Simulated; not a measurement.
C (R-3m) from a database of computed structures: a single-point calculation in a plane-wave code (LDA). Cell and atoms come from a relaxation with r2SCAN+rVV10.

Input (YAML):
```yaml
crystal:
  lattice:
    - [1.2275049999, 0.7087003421, 6.914168886]
    - [-1.2275049999, 0.7087003421, 6.914168886]
    - [0.0, -1.4174006842, 6.914168886]
  atoms:
    - { symbol: C, position: [0.9191129526, 0.9191129526, 0.9191129526] }
    - { symbol: C, position: [0.2524458463, 0.2524458463, 0.2524458463] }
    - { symbol: C, position: [0.7475541537, 0.7475541537, 0.7475541537] }
    - { symbol: C, position: [0.0808870474, 0.0808870474, 0.0808870474] }
kpoints:
  mp_grid: { grid: [12, 12, 12] }
  band_path:
    path:
      - [0.0, 0.0, 0.0]
      - [0.5, 0.5, 0.5]
      - [0.8263292056, 0.1736707944, 0.5]
      - [0.5, -0.1736707944, 0.1736707944]
      - [0.5, 0.0, 0.0]
      - [0.3368353972, -0.3368353972, 0.0]
      - [0.6631646028, 0.0, 0.3368353972]
      - [0.5, 0.0, 0.5]
      - [0.5, -0.156303715, 0.156303715]
      - [0.0, 0.3333333333, -0.3333333333]
    npoints: 1
hamiltonian:
  xc: lda
scf:
  occupations: { method: fermi_dirac, width: 0.02 }
  n_extra_bands: 5
output:
  forces: true
  stress: true
  eigenvalues: true
  write_density: true
  write_potential: true
  elf: true
  volumetric_format: npy
```

Run as `dft run input.yaml --threads 2 --pin off --max-ram 20275MiB --backend cpu --events-out ev --progress --plain --runs-dir out`. Wall time 2.4 s on 2 threads of AMD EPYC 7R13 Processor (Zen 3), with other jobs on the host, load about 2.9 per core; peak host memory 0.37 GiB.

The log, with set-up remarks and timings taken out:
```
scf.n_extra_bands = 5 over 8 filled bands (N_el = 16.0): the run solves 13 bands
Pseudopotential: C, paw, valence charge 4, recommended cutoff 420 eV (normal)
Functional definition: SPW92
Crystal: 4 atoms, lattice volume = 36.089 Å³
Basis set: ecut = 420 eV, 695 PW (Γ), FFT grids on a1−a2, a2, −a2+a3
Symmetry: 12 space group operations
Space group: R-3m (ITA 166)
k-points: 189 of 1728
preconditioner: auto → none  [σ=0.020 eV  ℏωp=24.7 eV]
Free energy (F): -971.908159 eV
Internal energy: -971.908143 eV  (E = F + TS)
E sigma→0 (E₀):  -971.908151 eV
Entropy (-TS):   -0.000016 eV (-0.004 meV/atom)
Fermi energy:    6.451712 eV
--- Forces (eV/Å), atoms counted from 1 ---
  atom   1  C       0.00000      0.00000      0.01144
  atom   2  C       0.00000      0.00000    -0.00826
  atom   3  C       0.00000      0.00000      0.00826
  atom   4  C       0.00000      0.00000    -0.01144
--- Stress (GPa, compression-positive) ---
       -5.083607       0.000000       0.000000
        0.000000      -5.083607       0.000000
        0.000000       0.000000      -0.229501
  P = ⅓ Tr σ = -3.4656 GPa (-34.656 kbar)
--- Band table (eV; the first three rows and the last of 189) ---
  k-point 0: bands = […, -2.0979, -0.3160, 3.4629, 3.4629, 3.4637, 3.4637, 10.0603, 14.8504, 14.8504, 14.8577, …]
  k-point 1: bands = […, -1.8915, -0.1275, 2.8172, 2.8315, 3.1161, 3.1242, 10.2729, 14.9184, 14.9299, 15.5482, …]
  k-point 2: bands = […, -1.2775, 0.4300, 1.1910, 1.2247, 2.3105, 2.3230, 10.9115, 14.8769, 14.9257, 15.7389, …]
  k-point 188: bands = […, -1.4178, -1.1640, 3.4551, 3.4551, 3.4726, 3.4726, 12.2177, 12.8020, 14.8258, 14.8258, …]
```

The rows of the band table are 0: (0, 0, 0) = Γ, 1: (0, 0, 0.083), 2: (0, 0, 1/6), 188: (-1/2, -1/2, -1/2) = T.

The file bands.tsv (bands near the Fermi energy, numbered from 0, rounded):
```tsv
# k_distance	band_3	band_4	band_5	band_6	band_7	band_8	band_9	band_10	band_11
# fermi_ev = 6.451712
# [0, 0, 0] at k_distance = 0.000000
# [0.5, 0.5, 0.5] at k_distance = 0.454370
# [0.8263292056, 0.1736707944, 0.5] at k_distance = 2.124740
# [0.5, -0.1736707944, 0.1736707944] at k_distance = 2.433953
# [0.5, 0, 0] at k_distance = 3.322915
# [0.3368353972, -0.3368353972, 0] at k_distance = 4.198330
# [0.6631646028, 0, 0.3368353972] at k_distance = 4.502830
# [0.5, 0, 0.5] at k_distance = 5.338015
# [0.5, -0.156303715, 0.156303715] at k_distance = 6.231773
# [0, 0.3333333333, -0.3333333333] at k_distance = 9.145158
# levels_relative_to = fermi_ev
0.000	-6.768	-2.989	-2.989	-2.988	-2.988	3.609	8.399	8.399	8.406
0.454	-7.616	-2.997	-2.997	-2.979	-2.979	5.766	6.350	8.374	8.374
2.125	-12.197	-10.655	-10.602	-0.330	-0.280	-0.014	0.662	9.449	11.002
2.434	-12.197	-10.655	-10.602	-0.330	-0.280	-0.014	0.662	9.449	11.002
3.323	-13.148	-6.419	-6.407	-2.820	-1.939	1.167	2.223	7.578	7.650
4.198	-12.276	-10.672	-10.622	-0.373	-0.212	0.060	0.564	9.449	11.014
4.503	-12.276	-10.672	-10.622	-0.373	-0.212	0.060	0.564	9.449	11.014
5.338	-13.193	-6.434	-6.391	-2.472	-2.323	1.507	1.813	7.445	7.789
6.232	-12.224	-10.600	-10.580	-0.712	-0.028	0.363	0.415	9.505	11.005
9.145	-12.330	-10.675	-10.633	-0.449	-0.125	0.124	0.491	9.454	11.028
```
In order the rows are Γ, T, H₂, H₀, L, S₀, S₂, F, H₀–L (0.10), Γ–S₀ (0.99).

Planar averages along the third cell vector, from rho_z.tsv and v_z.tsv (valence density with its augmentation; electrostatic potential energy of an electron, of which only differences have a meaning):
```
z (Å)  ρ (e/Å³)  v_es (eV)
 0.00     0.590      -2.04
 0.39     0.579      -1.96
 0.78     0.549      -1.62
 1.18     0.507      -0.88
 1.96     0.410       1.48
 2.35     0.370       2.95
 2.74     0.341       4.31
 3.14     0.324       5.27
 3.53     0.318       5.62
 3.92     0.324       5.27
 4.31     0.341       4.31
 4.71     0.370       2.95
 5.49     0.458       0.18
 5.88     0.507      -0.88
 6.27     0.549      -1.62
 6.67     0.579      -1.96
```

With LDA the valence top lies at H₀–L (0.10 of the way from H₀) and the conduction bottom at H₂, 0.01 eV higher; the smallest vertical gap, at Γ–S₀ (0.99 of the way from Γ), is 0.25 eV. (This is within a few times the smearing of 0.02 eV, so the filling near the edges can be smeared.) With the atoms held, the mean pressure is -3.47 GPa (compression positive).

(Simulation; spin polarisation is off.)
